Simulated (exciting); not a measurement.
**Fitting the PBEsol energy curve of LaAs**

```
La As
1.0
     0.00000    3.07550    3.07550
     3.07550    0.00000    3.07550
     3.07550    3.07550    0.00000
La As
1 1
Cartesian
  3.0755 3.0755 3.0755
  0.0000 0.0000 0.0000
```

The cell was scaled at fixed shape and fractions and run with exciting, all-electron LAPW+lo, shipped species files, valence relativity iora*; PBEsol, k mesh 8 × 8 × 8 on the cell of 2 atoms, fermi-dirac occupations of 0.05 eV, no spin polarisation, no spin-orbit coupling. Energies are those that the program minimises, any entropy of the smearing included. For a metal such a mesh isn't converged to the digits shown.

```csv
V (Å³/atom),energy over the lowest row (meV/atom)
27.3448,11.62
27.9266,2.72
28.5084,0.00
29.0902,2.08
29.6720,9.43
30.2538,?
30.8356,36.03
```

Task: Fit the third-order Birch-Murnaghan form, give V0, B0 and B′, and predict the energy left open.

Result: With y = (V0/V)^(2/3), E = E0 + (9 V0 B0/16) [(y - 1)³ B′ + (y - 1)² (6 - 4y)]. Least squares through the rows shown give V0 = 28.5284 Å³/atom, E0 = -0.15 meV, B0 = 71.22 GPa (1 eV/Å³ = 160.218 GPa) and B′ = 4.26, with a largest miss of 0.15 meV, so B0 and B′ are loose. At V = 30.2538 the form with these constants gives 20.77 meV; the run gave 20.74 meV an atom.
